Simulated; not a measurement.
A run of the program:

File input.yaml:

```yaml
crystal:
  lattice:
    - [2.9164117219, 0.0, 0.0]
    - [-1.4582058609, 2.525686639, 0.0]
    - [0.0, 0.0, 3.90110873]
  atoms:
    - { symbol: W, position: [0.6666666667, 0.3333333333, 0.5] }
    - { symbol: "N", position: [0.0, 0.0, 0.18175096] }
    - { symbol: "N", position: [0.0, 0.0, 0.81824904] }
kpoints:
  mp_grid: { grid: [10, 10, 7] }
  band_path:
    path:
      - [0.0, 0.0, 0.0]
      - [0.5, 0.0, 0.0]
      - [0.3333333333, 0.3333333333, 0.0]
      - [0.0, 0.0, 0.0]
      - [0.0, 0.0, 0.5]
      - [0.5, 0.0, 0.5]
      - [0.3333333333, 0.3333333333, 0.5]
      - [0.0, 0.0, 0.5]
    npoints: 8
scf:
  occupations: { method: fermi_dirac, width: 0.05 }
hamiltonian:
  xc: lda
  pseudopotentials: { kind: all_electron, lapw: { basis_error: 0.002 } }
output:
  forces: true
  stress: true
  eigenvalues: true
```

Potentials or basis: all-electron LAPW, scalar-relativistic.

Command:

```bash
$ dft run input.yaml --threads 2 --pin off --max-ram 6144MiB --backend cpu --events-out ev --progress --plain --runs-dir out
```

Hardware: 2 threads of Arm Neoverse V1, on a shared host.

Q: Estimate the wall time of this run.

A: It took 42 s on 2 threads of Arm Neoverse V1 (shared host), peak memory 0.43 GiB. Counts: scf iterations 9, plane waves 855, k points 56, bands 36.
